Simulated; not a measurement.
The system is EuCo2P2.

```xyz
5
Lattice="-1.8908 1.8908 5.4350 1.8908 -1.8908 5.4350 1.8908 1.8908 -5.4350" Properties=species:S:1:pos:R:3 pbc="T T T"
Eu    0.0000    0.0000    0.0000
Co    1.8908    0.0000    2.7175
Co    0.0000    1.8908    2.7175
P     0.0000    0.0000    3.8273
P     0.0000    0.0000    7.0426
```

The cell is a database's computed one.

Alike in all runs: program unnamed; functional PBE; potentials or basis built-in PAW; cutoff 420 eV (not typed: the program's choice for these potentials); k mesh 10 × 10 × 10; occupations fermi-dirac, width 0.05 eV.

The same cell was started in several ways:

```tsv
start	free energy over the lowest (meV/atom)	net moment (μB)	site or absolute moments (μB)	gap
collinear spin, antiferromagnetic start of up to 7 μB	0.0	7.82	Eu +6.68; Co +0.47; P -0.02	none (metal or under the smearing width)
no spin polarisation	1340.8	-	-	none (metal or under the smearing width)
collinear spin, random start of up to 5.4 μB	3.7	5.94	Eu +6.67; Co -0.45; P -0.03	none (metal or under the smearing width)
collinear spin, ferromagnetic start of up to 7 μB	0.0	7.82	Eu +6.68; Co +0.47; P -0.02	none (metal or under the smearing width)
collinear spin, ferrimagnetic start of up to 7 μB	0.0	7.82	Eu +6.68; Co +0.47; P -0.02	none (metal or under the smearing width)
```

The spin-polarised runs without a constraint all converged, yet they end up to 4 meV/atom apart: a converged run can sit in a state that isn't the lowest. Allowing spin polarisation gains 1341 meV/atom. A still lower state may exist.

Caveats: without U or exact exchange the f levels are misplaced, which can close gaps and shift moments and volumes; spin-orbit coupling is left out, which moves the levels of the heavy elements (some runs); the starting moments weren't kept (some runs); forces of over 1 eV/Å show positions far from the minimum, so gaps and moduli don't describe the material at rest (some runs).

Run times: 5 timed runs behind this (PBE single point; inputs of 5 atoms) took 21 s to 2.9 min of wall time each (median 1.9 min), on 2 threads of Arm Neoverse N1. Launch command: `dft run input.yaml --threads 2 --pin off --max-ram 5632MiB --backend cpu --events-out ev --progress --plain --runs-dir out`. The hosts were shared, and the program was a development build.
